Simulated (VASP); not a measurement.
A run of VASP 6.6.1 is set up as follows.

The input INCAR:

```
ALGO = Normal
EDIFF = 1E-6
EDIFFG = -0.02
ENCUT = 600
GGA = PE
IBRION = 2
ISIF = 3
ISMEAR = 1
LASPH = True
LCHARG = False
LREAL = False
LWAVE = False
NELM = 60
NSW = 60
PREC = Accurate
SIGMA = 0.2
```

Contents of KPOINTS:

```
k-points
0
Gamma
  5 5 6
```

Contents of POSCAR:

```
Mg7Si
1.0
    6.2631352400      0.0000000000      0.0000000000
   -3.1315676200      5.4240342200      0.0000000000
    0.0000000000      0.0000000000      4.9993490000
Mg Si
7 1
Direct
    0.5026699400      0.0014274000      0.0070362000
    0.0017264400      0.5004839000      0.0070362000
    0.5026699400      0.5004839000      0.0070362000
    0.1664584400      0.8366954000      0.5070362000
    0.6741494400      0.8366954000      0.5070362000
    0.1664584400      0.3290044000      0.5070362000
    0.6690221100      0.3341317300      0.5070362000
    0.9835119200      0.9944112100      0.9507466100
```

Potentials or basis: VASP PAW PBE potentials, release 64 (Mg, Si).

Command:

```sh
$ cat potpaw_PBE.64/Mg/POTCAR potpaw_PBE.64/Si/POTCAR > POTCAR
$ mpirun -np 1 vasp_std > vasp.out
```

Q: Estimate the relaxed volume.

A: 21.20 Å³/atom.

Q: What does it give for the space group after relaxing (to 0.05 Å)?

A: P-6m2 (No. 187).

Final structure:
```yaml
crystal:
  lattice:
    - [6.31122, -0.00534, 0.00411]
    - [-3.16020, 5.47056, -0.00069]
    - [0.00383, 0.00143, 4.91495]
  atoms:
    - { symbol: Mg, position: [0.50055, 0.00037, 0.99960] }
    - { symbol: Mg, position: [0.00062, 0.50013, 0.00155] }
    - { symbol: Mg, position: [0.50066, 0.49984, 0.99913] }
    - { symbol: Mg, position: [0.16240, 0.83727, 0.50139] }
    - { symbol: Mg, position: [0.67338, 0.83673, 0.49800] }
    - { symbol: Mg, position: [0.16258, 0.32550, 0.50065] }
    - { symbol: Mg, position: [0.66679, 0.33335, 0.50012] }
    - { symbol: Si, position: [0.99969, 0.00014, 0.99956] }
```

The PBE cell relaxation behind this (8 atoms in its input) took 11 min of wall time on one MPI rank of Intel Xeon 6975P-C (Granite Rapids). The host was shared, so the time is rough.
